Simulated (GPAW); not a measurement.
# Ca3SnO (Pm-3m) in GPAW: convergence with smearing width (eV)

Aim: find how far smearing width (eV) must go before the results for Ca3SnO settle, at LDA. This setting moves, with any that are tied to it; all else stays.

Program: GPAW 26.7.0. These are calculated values, not measurements. Logs are shortened: lines on timing, memory, paths and dates and some standing lists are left out, and cuts for length are marked. The log counts tension as positive stress, the text compression.

### 1 The structure

The structure is cubic, space group Pm-3m (No. 221). The conventional cell has a = 4.834 Å, b = 4.834 Å, c = 4.834 Å, α = 90.00°, β = 90.00°, γ = 90.00°. Sn (site symmetry m-3m) has 12 Ca at 3.42 Å as nearest neighbours. Around Ca (site symmetry 4/mmm) lie 2 O at 2.42 Å. O (site symmetry m-3m) is surrounded by 6 Ca at 2.42 Å.

### 2 With smearing width (eV) 0.5

File run.py:

```python
from ase.dft.bandgap import bandgap
from ase.io import read, write
from ase.units import GPa
from gpaw import GPAW, PW

atoms = read('Ca3SnO.xyz')

calc = GPAW(mode=PW(800),
            xc='LDA',
            kpts={'size': (4, 4, 4), 'gamma': True},
            occupations={'name': 'fermi-dirac', 'width': 0.5},
            nbands=41,
            convergence={'density': 1e-05, 'energy': 1e-05},
            maxiter=100,
            txt='gpaw.txt')
atoms.calc = calc
energy = atoms.get_potential_energy()
forces = atoms.get_forces()
stress = atoms.get_stress()
calc.write('gs.gpw')
write('result.traj', atoms)
print(f'Energy: {energy:.6f} eV')
print('Forces (eV/A):')
print(forces.round(4))
print('Stress (GPa):', (stress / GPa).round(3))
print('Fermi level:', round(calc.get_fermi_level(), 4), 'eV')
print(f'Gap: {bandgap(calc)[0]:.4f} eV, direct: {bandgap(calc, direct=True)[0]:.4f} eV')
```

File Ca3SnO.xyz:

```xyz
5
Lattice="4.8340000000 0.0000000000 0.0000000000 0.0000000000 4.8340000000 0.0000000000 0.0000000000 0.0000000000 4.8340000000" Properties=species:S:1:pos:R:3 pbc="T T T"
Sn     0.0000000000      0.0000000000      0.0000000000
Ca     2.4170000000      2.4170000000      0.0000000000
Ca     2.4170000000      0.0000000000      2.4170000000
Ca     0.0000000000      2.4170000000      2.4170000000
O      2.4170000000      2.4170000000      2.4170000000
```

Potentials or basis: the program's PAW data sets (release 1.2.1) made for this functional, pw.

On the command line:

```
$ OMP_NUM_THREADS=1 python run.py
```

It took 64 s on 1 thread of Arm Neoverse V1, shared host; peak memory 0.25 GiB.

Results:

```yaml
Free_energy: -26.8656 eV
Pressure: -3.5 GPa
Band_gap_on_the_k_mesh: none (metal or under the smearing width)
```

### 3 With smearing width (eV) 0.3

run.py: that of step 2 with these lines changed.

```diff
@@ -10,3 +10,3 @@
             kpts={'size': (4, 4, 4), 'gamma': True},
-            occupations={'name': 'fermi-dirac', 'width': 0.5},
+            occupations={'name': 'fermi-dirac', 'width': 0.3},
             nbands=41,
```

Ca3SnO.xyz is that of step 2.

Potentials or basis: the program's PAW data sets (release 1.2.1) made for this functional, pw.

On the command line:

```
$ OMP_NUM_THREADS=1 python run.py
```

Run time: 36 s. Hardware: 1 thread of Arm Neoverse V1, shared host; peak memory 0.25 GiB.

Results:

| Property | Result |
| --- | --- |
| Free energy | -26.4804 eV |
| Pressure | -4.1 GPa |
| Band gap on the k mesh | none (metal or under the smearing width) |

### 4 With smearing width (eV) 0.2

run.py: that of step 3 with these lines changed.

```diff
@@ -10,3 +10,3 @@
             kpts={'size': (4, 4, 4), 'gamma': True},
-            occupations={'name': 'fermi-dirac', 'width': 0.3},
+            occupations={'name': 'fermi-dirac', 'width': 0.2},
             nbands=41,
```

Ca3SnO.xyz is that of step 3.

On the command line:

```
$ OMP_NUM_THREADS=1 python run.py
```

It took 34 s on 1 thread of Arm Neoverse V1, shared host; peak memory 0.25 GiB.

The run converged. Its results:

| Quantity | Value |
| --- | --- |
| Free energy | -26.4068 eV |
| Pressure | -4.2 GPa |
| Band gap on the k mesh | none (metal or under the smearing width) |

### 5 With smearing width (eV) 0.15

run.py: that of step 4 with these lines changed.

```diff
@@ -10,3 +10,3 @@
             kpts={'size': (4, 4, 4), 'gamma': True},
-            occupations={'name': 'fermi-dirac', 'width': 0.2},
+            occupations={'name': 'fermi-dirac', 'width': 0.15},
             nbands=41,
```

Ca3SnO.xyz is that of step 4.

On the command line:

```
$ OMP_NUM_THREADS=1 python run.py
```

Wall time 35 s (1 thread of Arm Neoverse V1, shared host); peak memory 0.24 GiB.

It converged, with:

```
Free energy            : -26.3898 eV
Pressure               : -4.3 GPa
Band gap on the k mesh : none (metal or under the smearing width)
```

### 6 With smearing width (eV) 0.1

run.py: that of step 5 with these lines changed.

```diff
@@ -10,3 +10,3 @@
             kpts={'size': (4, 4, 4), 'gamma': True},
-            occupations={'name': 'fermi-dirac', 'width': 0.15},
+            occupations={'name': 'fermi-dirac', 'width': 0.1},
             nbands=41,
```

Ca3SnO.xyz is that of step 5.

Potentials or basis: the program's PAW data sets (release 1.2.1) made for this functional, pw.

On the command line:

```
$ OMP_NUM_THREADS=1 python run.py
```

It took 35 s on 1 thread of Arm Neoverse V1, shared host; peak memory 0.25 GiB.

The run converged. Its results:

```
Free energy            : -26.3804 eV
Pressure               : -4.3 GPa
Band gap on the k mesh : none (metal or under the smearing width)
```

### 7 With smearing width (eV) 0.05

run.py: that of step 6 with these lines changed.

```diff
@@ -10,3 +10,3 @@
             kpts={'size': (4, 4, 4), 'gamma': True},
-            occupations={'name': 'fermi-dirac', 'width': 0.1},
+            occupations={'name': 'fermi-dirac', 'width': 0.05},
             nbands=41,
```

Ca3SnO.xyz is that of step 6.

On the command line:

```
$ OMP_NUM_THREADS=1 python run.py
```

Run time: 35 s. Hardware: 1 thread of Arm Neoverse V1, shared host; peak memory 0.25 GiB.

The run converged. Its results:

```
Free energy            : -26.3748 eV
Pressure               : -4.3 GPa
Band gap on the k mesh : none (metal or under the smearing width)
```

### 8 With smearing width (eV) 0.025

run.py: that of step 7 with these lines changed.

```diff
@@ -10,3 +10,3 @@
             kpts={'size': (4, 4, 4), 'gamma': True},
-            occupations={'name': 'fermi-dirac', 'width': 0.05},
+            occupations={'name': 'fermi-dirac', 'width': 0.025},
             nbands=41,
```

Ca3SnO.xyz is that of step 7.

On the command line:

```
$ OMP_NUM_THREADS=1 python run.py
```

It took 38 s on 1 thread of Arm Neoverse V1, shared host; peak memory 0.25 GiB.

It converged, with:

- Free energy: -26.3729 eV
- Pressure: -4.3 GPa
- Band gap on the k mesh: none (metal or under the smearing width)

### 9 With smearing width (eV) 0.01

run.py: that of step 8 with these lines changed.

```diff
@@ -10,3 +10,3 @@
             kpts={'size': (4, 4, 4), 'gamma': True},
-            occupations={'name': 'fermi-dirac', 'width': 0.025},
+            occupations={'name': 'fermi-dirac', 'width': 0.01},
             nbands=41,
```

Ca3SnO.xyz is that of step 8.

Potentials or basis: the program's PAW data sets (release 1.2.1) made for this functional, pw.

On the command line:

```
$ OMP_NUM_THREADS=1 python run.py
```

gpaw.txt:

```text
__  _  _
 | _ |_)|_||  |
 |__||  | ||/\| - 26.7.0

Input parameters:
  mode=PW(ecut=800.0),
  convergence={'density': 1e-05, 'energy': 1e-05},
  kpts=MonkhorstPack(size=(4, 4, 4), gamma=True),
  maxiter=100,
  nbands=41,
  occupations=Occupations(name='fermi-dirac', width=0.01),
  xc=XC(name='LDA')

Diagonalizing LCAO Hamiltonian
Converting LCAO to pw mode
    .-----------.
   /|           |
  / |           |
 *  |           |
 |  |           |
 | Ca    O      |
 |  .--Ca-------.
 | /     Ca    /
 |/           /
 Sn----------*

Atoms  # Å, Bohr magnetons
|   | symbol |        x |        y |        z |    initial magnetic moments |
|---|--------|----------|----------|----------|-----------------------------|
| 0 |     Sn | 0.000000 | 0.000000 | 0.000000 | ( 0.0000,  0.0000,  0.0000) |
| 1 |     Ca | 2.417000 | 2.417000 | 0.000000 | ( 0.0000,  0.0000,  0.0000) |
| 2 |     Ca | 2.417000 | 0.000000 | 2.417000 | ( 0.0000,  0.0000,  0.0000) |
| 3 |     Ca | 0.000000 | 2.417000 | 2.417000 | ( 0.0000,  0.0000,  0.0000) |
| 4 |      O | 2.417000 | 2.417000 | 2.417000 | ( 0.0000,  0.0000,  0.0000) |

Unit cell  # Å
| periodic |        x |        y |        z |  lengths |    angles |
|----------|----------|----------|----------|----------|-----------|
|      yes | 4.834000 | 0.000000 | 0.000000 | 4.834000 | 90.000000 |
|      yes | 0.000000 | 4.834000 | 0.000000 | 4.834000 | 90.000000 |
|      yes | 0.000000 | 0.000000 | 4.834000 | 4.834000 | 90.000000 |

Number of symmetries: 48
Symmetry operations  # r_c * U_cc + t_c -> r_c
|    | kind |            matrix            |
|----|------|------------------------------|
|  0 |  E   |  1, 0, 0,  0, 1, 0,  0, 0, 1 |
|  1 |  σ   |  1, 0, 0,  0, 1, 0,  0, 0,-1 |
|  2 |  σ   |  1, 0, 0,  0, 0, 1,  0, 1, 0 |
|  3 |  C4  |  1, 0, 0,  0, 0, 1,  0,-1, 0 |
|  4 |  C4  |  1, 0, 0,  0, 0,-1,  0, 1, 0 |
|  5 |  σ   |  1, 0, 0,  0, 0,-1,  0,-1, 0 |
|  6 |  σ   |  1, 0, 0,  0,-1, 0,  0, 0, 1 |
|  7 |  C2  |  1, 0, 0,  0,-1, 0,  0, 0,-1 |
|  8 |  σ   |  0, 1, 0,  1, 0, 0,  0, 0, 1 |
|  9 |  C2  |  0, 1, 0,  1, 0, 0,  0, 0,-1 |
| 10 |  C3  |  0, 1, 0,  0, 0, 1,  1, 0, 0 |
| 11 |  S6  |  0, 1, 0,  0, 0, 1, -1, 0, 0 |
| 12 |  S6  |  0, 1, 0,  0, 0,-1,  1, 0, 0 |
[... 164 lines left out ...]
  Maximum mixing coefficient: 0.75
  Old densities: 10
  SVD Regularization: 0.005
  Good broyden scale: 1.0
  Trust region scale: 1.0
  Backstep threshold: 4.0
  History deletion threshold: 6.0
  Fourier metric: weight=20.0, sigma=0.015

occupation numbers:
  Fermi-Dirac:
    width: 0.0100  # eV

poisson solver:
  ecut: 6400.0  # eV

xc functional:
  name: None

convergence criteria:
[... 6 lines left out ...]
|iter     | |      energy | eigst |  dens |
|---------|-|-------------|-------|-------|
|iter:   1| |  -26.613245 | +0.75 |       |
|iter:   2| |  -27.133814 | -0.57 | -1.16 |
|iter:   3| |  -26.443293 | -1.41 | -1.25 |
|iter:   4| |  -26.382743 | -2.61 | -1.51 |
|iter:   5| |  -26.371263 | -3.22 | -1.74 |
|iter:   6| |  -26.371990 | -4.28 | -2.37 |
|iter:   7| |  -26.371664 | -5.00 | -2.95 |
|iter:   8| |  -26.371653c| -5.94 | -3.60 |
|iter:   9| |  -26.371652c| -7.53c| -4.14 |
|iter:  10| |  -26.371652c| -7.68c| -4.70 |
|iter:  11| |  -26.371652c| -8.42c| -5.52c|

Converged in 11 steps
Energy contributions relative to reference atoms: (reference = -225292.733442)

Energy contributions:
  Kinetic:          10.199752
  Coulomb:          -2.013130
  Zero:             -1.586374
  External:          0.000000
  Xc:              -32.971602
  Entropy:          -0.000597
  Spinorbit:         0.000000
  ----------------------------
  Free energy:     -26.371951
  Extrapolated:    -26.371652

dipole moment: (-32.475222, -32.475222, -32.475222)  # |e|*Ang

Fermi level: 6.320
Eigenvalues  # (at kpt = [0.000, 0.000, 0.000])
| band index |      eig [eV] | occ [0-2] |
|------------|---------------|-----------|
|          0 |       -34.686 |     2.000 |
|        ... |               |           |
|         16 |       -14.143 |     2.000 |
|         17 |       -12.243 |     2.000 |
|         18 |        -1.369 |     2.000 |
|         19 |         2.100 |     2.000 |
|         20 |         2.100 |     2.000 |
|         21 |         2.100 |     2.000 |
[... 8 lines left out ...]
|         30 |         8.135 |     0.000 |
|         31 |         9.748 |     0.000 |
|        ... |               |           |
|         40 |        12.062 |     0.000 |

No gap
No difference between direct/indirect transitions

Forces  # eV/Ang
|        x |        y |        z |
|----------|----------|----------|
|  0.00000 |  0.00000 | -0.00000 |  # Sn   0
|  0.00000 |  0.00000 | -0.00000 |  # Ca   1
|  0.00000 | -0.00000 |  0.00000 |  # Ca   2
| -0.00000 |  0.00000 |  0.00000 |  # Ca   3
|  0.00000 |  0.00000 |  0.00000 |  # O    4

Stress tensor  # eV/Ang^3
|        x |        y |        z |
|----------|----------|----------|
| 0.026817 | 0.000000 | 0.000000 |
| 0.000000 | 0.026817 | 0.000000 |
| 0.000000 | 0.000000 | 0.026817 |

# Writing to gs.gpw (mode='')
```

stdout:

```text
Energy: -26.371652 eV
Forces (eV/A):
[[ 0.  0. -0.]
 [ 0.  0. -0.]
 [ 0. -0.  0.]
 [-0.  0.  0.]
 [ 0.  0.  0.]]
Stress (GPa): [4.297 4.297 4.297 0.    0.    0.   ]
Fermi level: 6.32 eV
Gap: 0.0000 eV, direct: 0.0000 eV
```

It took 37 s on 1 thread of Arm Neoverse V1, shared host; peak memory 0.25 GiB.

What came out:

```
Free energy            : -26.3720 eV
Pressure               : -4.3 GPa
Band gap on the k mesh : none (metal or under the smearing width)
```

### 10 Summary

| smearing width (eV) | energy less the tightest run, at zero smearing (meV/atom) | pressure (GPa) | SCF cycles | CPU time (s) | peak memory (GiB) |
| --- | --- | --- | --- | --- | --- |
| 0.5 | 43.46 | -3.48 | 20 | 64 | 0.25 |
| 0.3 | 10.44 | -4.11 | 10 | 36 | 0.25 |
| 0.2 | 1.87 | -4.24 | 10 | 34 | 0.25 |
| 0.15 | 0.11 | -4.26 | 10 | 35 | 0.24 |
| 0.1 | -0.35 | -4.27 | 10 | 35 | 0.25 |
| 0.05 | -0.19 | -4.28 | 10 | 35 | 0.25 |
| 0.025 | -0.08 | -4.29 | 11 | 38 | 0.25 |
| 0.01 | 0.00 | -4.30 | 11 | 37 | 0.25 |

Against the tightest run, the energy stays within 1 meV/atom from 0.15 on; the pressure stays within 0.1 GPa from 0.2 on. Narrower smearing needs a denser k mesh, so at a fixed mesh the narrowest width isn't the most accurate. The tightest run that finished is the yardstick and may itself not be fully converged.
